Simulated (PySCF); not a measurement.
Wanted: a Python script for a PySCF 2.14.0 run.

```
Task                                       : single point
Functional                                 : PBE
Potentials or basis                        : DZVP-MOLOPT-SR/GTH-PBE (potentials made for PBE)
k mesh                                     : 4 × 4 × 4
Occupations                                : fermi-dirac, width 0.05 eV
Spin                                       : no spin polarisation
Symmetry                                   : no
Density cutoff                             : 60 Ha
Exponents discarded below (exp_to_discard) : 0.05 1/bohr^2
Potentials                                 : Ru GTH-PBE-q16, Si GTH-PBE-q4
conv_tol                                   : 1e-07 Ha
max_cycle                                  : 60
Coulomb method                             : multigrid
```

SiRu:

```
CELL_PARAMETERS angstrom
2.91612 0.00000 0.00000
0.00000 2.91612 0.00000
0.00000 0.00000 2.91612
ATOMIC_POSITIONS crystal
Ru 0.99324 0.98727 0.99249
Si 0.49619 0.51272 0.50974
```

The cell comes from a database or a generator and needn't be the stable form of this composition.

The cell isn't the ideal one: atoms moved at random, drawn with an rms of 0.05 Å.

These files were run (other wordings do the same):

run.py

```python
import json
import numpy as np
from pyscf.pbc import gto, scf, dft, df

cell = gto.Cell()
cell.a = '''
  2.9161240700    0.0000000000    0.0000000000
  0.0000000000    2.9161240700    0.0000000000
  0.0000000000    0.0000000000    2.9161240700'''
cell.atom = '''
Ru  -0.0197188310   -0.0371135110   -0.0219030079
Si   1.4469428539    1.4951522170    1.4864679996'''
cell.unit = 'A'
cell.basis = {'Ru': 'DZVP-MOLOPT-SR-GTH-q16', 'Si': 'DZVP-MOLOPT-SR-GTH-q4'}
cell.pseudo = {'Ru': 'GTH-PBE-q16', 'Si': 'GTH-PBE-q4'}
cell.ke_cutoff = 60  # hartree
cell.exp_to_discard = 0.05
cell.precision = 1e-08
cell.max_memory = 4900  # MB
cell.verbose = 4
cell.build()

res = {}
kpts = cell.make_kpts([4, 4, 4])
mf = dft.KRKS(cell, kpts, xc='pbe')
mf = mf.multigrid_numint()
mf = mf.smearing(sigma=0.00183747, method='fermi')  # hartree
mf.conv_tol = 1e-07
mf.max_cycle = 60

mf.kernel()
res.update(converged=bool(mf.converged), e_tot=mf.e_tot, nelec=cell.nelectron, nao=cell.nao, mesh=list(map(int, cell.mesh)), a=cell.lattice_vectors().tolist(), coords=cell.atom_coords().tolist(),
           mo_energy=[np.real(x).tolist() for x in mf.mo_energy], mo_occ=[np.real(x).tolist() for x in mf.mo_occ])
res.update(e_free=mf.e_free, e_zero=mf.e_zero)
res.update(kpts=cell.get_scaled_kpts(kpts).tolist())
res['parts'] = {k: float(np.real(v)) for k, v in mf.scf_summary.items() if np.isscalar(v)}
json.dump(res, open('results.json', 'w'))
if not mf.converged:
    raise SystemExit('SCF not converged')

print('levels (eV)')
for i, kp in enumerate(res['kpts'][:40]):
    print('k %7.4f %7.4f %7.4f  ' % tuple(kp), ' '.join('%.3f' % (x * 27.211386) for x in res['mo_energy'][i][:15]))

# Mulliken populations
dm, s = np.asarray(mf.make_rdm1()), np.asarray(mf.get_ovlp())
sites = cell.aoslice_by_atom()[:, 2:]
tot = np.einsum('kij,kji->i', dm, s).real / len(kpts)
res['mulliken'] = [cell.atom_charge(i) - tot[a0:a1].sum() for i, (a0, a1) in enumerate(sites)]
print('Mulliken charges', np.round(res['mulliken'], 5))

mf._numint = dft.numint.KNumInt()  # the gradient code works on the uniform mesh
g = mf.nuc_grad_method()
de = g.kernel()
res['gradient'] = de.tolist()
json.dump(res, open('results.json', 'w'))
cell.verbose = 3
sigma = g.get_stress()
print('stress (hartree/bohr^3)\n', sigma)
res['stress'] = sigma.tolist()

# density on a uniform mesh
grids = dft.gen_grid.UniformGrids(cell)
grids.mesh = [17, 17, 17]
grids.build()
ni = dft.numint.KNumInt()
rho = [ni.get_rho(cell, x, grids, kpts) for x in [dm]]
np.save('rho.npy', np.reshape(rho, (-1, *grids.mesh)))
res['done'] = True
json.dump(res, open('results.json', 'w'))
```

Potentials or basis: DZVP-MOLOPT-SR/GTH-PBE (potentials made for PBE).

Run with:

```console
$ OMP_NUM_THREADS=2 python -u run.py > log
```

It gave:

| Item | Value |
| --- | --- |
| Pressure | 9.5 GPa |
| Largest force | 0.439 eV/Å |
| Band gap on the k mesh | none (metal or under the smearing width) |
| Mulliken charges | Ru +0.12; Si -0.12 e |

Caveat: the k mesh is coarse (spacing up to 0.54 Å⁻¹), so the values aren't converged; Mulliken charges move with the basis; the density mesh is thin for the hardest basis functions, which adds noise to energies, forces and pressure; the basis of atomic orbitals isn't converged, which shifts pressures, moduli and gaps.

It took 5.7 min on 2 threads of Intel(R) Xeon(R) Platinum 8488C (Sapphire Rapids), on a shared host, peak memory 8.7 GiB.
